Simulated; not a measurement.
# Varying the input for CsPbCl3

All trials start from this input:

```yaml
crystal:
  lattice:
    - [5.67984477, 0.0, 0.0]
    - [0.0, 5.67984477, 0.0]
    - [0.0, 0.0, 5.67984477]
  atoms:
    - { symbol: Cs, position: [0.0, 0.0, 0.0] }
    - { symbol: Pb, position: [0.5, 0.5, 0.5] }
    - { symbol: Cl, position: [0.0, 0.5, 0.5] }
    - { symbol: Cl, position: [0.5, 0.0, 0.5] }
    - { symbol: Cl, position: [0.5, 0.5, 0.0] }
basis:
  ecutwfc: 420
kpoints:
  mp_grid: { grid: [4, 4, 4] }
hamiltonian:
  xc: pbe
scf:
  occupations: { method: gaussian, width: 0.1 }
output:
  forces: true
  stress: true
  eigenvalues: true
```

Command:

```bash
dft run input.yaml --threads 1 --pin off --max-ram 1331MiB --backend cpu --events-out ev --progress --plain --runs-dir out
```

The run converges in 6 SCF iterations on 10 irreducible k-points: pressure 0.75 GPa, gap on the sampled k-points 2.09 eV.

The inputs are trials, many of them unsound on purpose. Their numbers show the effect of the settings and aren't properties of the material. Each trial's input is given as a difference from the reference's; energies are extrapolated to zero smearing where there is one, and pressure is positive in compression. Charged cells sit in a uniform background, and their pressures hang on that convention.

Trial 1:

```diff
 basis:
-  ecutwfc: 420
+  ecutwfc: "24 Ry"
 hamiltonian:
-  xc: pbe
+  xc: lda
 scf:
+  n_extra_bands: 0
+  max_iter: 91
```

The program refuses the input:

```text
Error: inconsistent input (scf.n_extra_bands, scf.occupations.method): n_bands = 22 leaves no empty band above the 22 bands per channel that the deck's 44 electrons occupy, and the occupations search for the Fermi level (a smearing at a finite width, or tetrahedra): a level found among occupied bands alone can fill a metal as an insulator …
```

Next try, with these keys changed back:

```diff
 scf:
-  n_extra_bands: 0
```

The run converges in 6 SCF iterations on 10 irreducible k-points: pressure -1.98 GPa, gap on the sampled k-points 1.90 eV. It warns that the cutoff lies under the recommended one, 420 eV for these potentials.

Trial 2:

```diff
 basis:
+  ecutrho_ratio: 8
 kpoints:
-  mp_grid: { grid: [4, 4, 4] }
+  mp_grid: { grid: [1, 1, 1], shift: [0.5, 0.5, 0.5] }
 hamiltonian:
-  xc: pbe
+  xc: pw92
 scf:
-  occupations: { method: gaussian, width: 0.1 }
+  occupations: { method: cold, width: 0.0053 }
+  max_iter: 20
 output:
+  populations: true
```

The run converges in 8 SCF iterations on 1 irreducible k-point: pressure 8.23 GPa, gap on the sampled k-points 1.24 eV.

Trial 3:

```diff
 kpoints:
-  mp_grid: { grid: [4, 4, 4] }
+  mp_grid: { grid: [2, 2, 2] }
 hamiltonian:
+  dispersion: d3bj
 scf:
+  algorithm: direct_min
+  convergence: { dr2_threshold: "1e-10 eV" }
+  max_iter: 72
```

The run converges in 7 SCF iterations on 4 irreducible k-points: pressure 1.01 GPa, gap on the sampled k-points 2.04 eV.

Trial 4:

```diff
-basis:
-  ecutwfc: 420
+basis: {}
 hamiltonian:
-  xc: pbe
+  xc: pw92
```

The run converges in 6 SCF iterations on 10 irreducible k-points: pressure -1.98 GPa, gap on the sampled k-points 1.90 eV.

Trial 5:

```diff
 basis:
-  ecutwfc: 420
+  ecutwfc: "25 Ry"
```

The run converges in 6 SCF iterations on 10 irreducible k-points: energy 1.77 meV per atom above the reference, pressure 0.76 GPa, gap on the sampled k-points 2.09 eV. It warns that the cutoff lies under the recommended one, 420 eV for these potentials.

Trial 6:

```diff
 basis:
-  ecutwfc: 420
+  ecutwfc: 280
+  ecutrho_ratio: 4
```

The run converges in 6 SCF iterations on 10 irreducible k-points: energy 41.1 meV per atom above the reference, pressure 0.72 GPa, gap on the sampled k-points 2.11 eV. It warns that the cutoff lies under the recommended one, 420 eV for these potentials.

Trial 7:

```diff
-basis:
-  ecutwfc: 420
+basis: {}
 kpoints:
-  mp_grid: { grid: [4, 4, 4] }
+  mp_grid: { grid: [1, 1, 4] }
 hamiltonian:
+  dispersion: d3bjatm
 scf:
-  occupations: { method: gaussian, width: 0.1 }
+  occupations: { method: fermi_dirac, width: "1000 K" }
+  lower_state_search: standard
+  n_extra_bands: 30
+  convergence: { dr2_threshold: "1e-6 eV" }
```

The run converges in 6 SCF iterations on 3 irreducible k-points: pressure -2.84 GPa, gap on the sampled k-points 4.50 eV. It warns that the SCF threshold is loose for the forces; that the SCF threshold is loose for the stress; that the mesh lowers the symmetry.

Trial 8:

```diff
 hamiltonian:
+  dispersion: d3bj
 scf:
+  n_extra_bands: 1
+  convergence: { dr2_threshold: "1e-13 eV" }
```

The run converges in 10 SCF iterations on 10 irreducible k-points: pressure -0.07 GPa, gap on the sampled k-points 2.09 eV.

Trial 9:

```diff
 basis:
-  ecutwfc: 420
+  ecutwfc: 240
+  ecutrho_ratio: 2
 kpoints:
-  mp_grid: { grid: [4, 4, 4] }
+  mp_grid: { grid: [1, 1, 1] }
 hamiltonian:
-  xc: pbe
+  xc: pbesol
 scf:
+  max_iter: 55
 output:
+  optics: { e_range: [0, 10], sigma: 0.2 }
```

The run converges in 9 SCF iterations on 1 irreducible k-point: pressure -3.31 GPa (unreliable at so low a cutoff), gap on the sampled k-points 5.66 eV. It warns that the cutoff lies under the recommended one, 420 eV for these potentials.

Trial 10 (volume scaled):

```diff
 crystal:
   lattice:
-    - [5.67984477, 0.0, 0.0]
-    - [0.0, 5.67984477, 0.0]
-    - [0.0, 0.0, 5.67984477]
+    - [5.4613966585, 0.0, 0.0]
+    - [0.0, 5.4613966585, 0.0]
+    - [0.0, 0.0, 5.4613966585]
+total_charge: 0.1
 hamiltonian:
-  xc: pbe
+  xc: pw92
```

The run converges in 6 SCF iterations on 10 irreducible k-points: pressure 0.70 GPa (with the neutralising background of the charged cell), no gap.

Trial 11:

```diff
 basis:
+  xc_grid: 4
 kpoints:
-  mp_grid: { grid: [4, 4, 4] }
+  mp_grid: { grid: [2, 2, 2] }
 output:
-  stress: true
+  stress: false
```

The run converges in 6 SCF iterations on 4 irreducible k-points: energy 100 meV per atom above the reference, gap on the sampled k-points 2.04 eV.

Wall times with 5 atoms in the input, where recorded: PBE single point (4 runs), 3.9 to 7.2 s each; PBE+D3(BJ)+ATM single point, 5.4 s; LDA single point (4 runs), 3.7 to 7.2 s each; PBE+D3(BJ) single point (2 runs), 8 to 9.9 s each; PBEsol single point, 13 s. They ran on one thread (processor not recorded). Each time covers all that its run computed. The program was a development build.
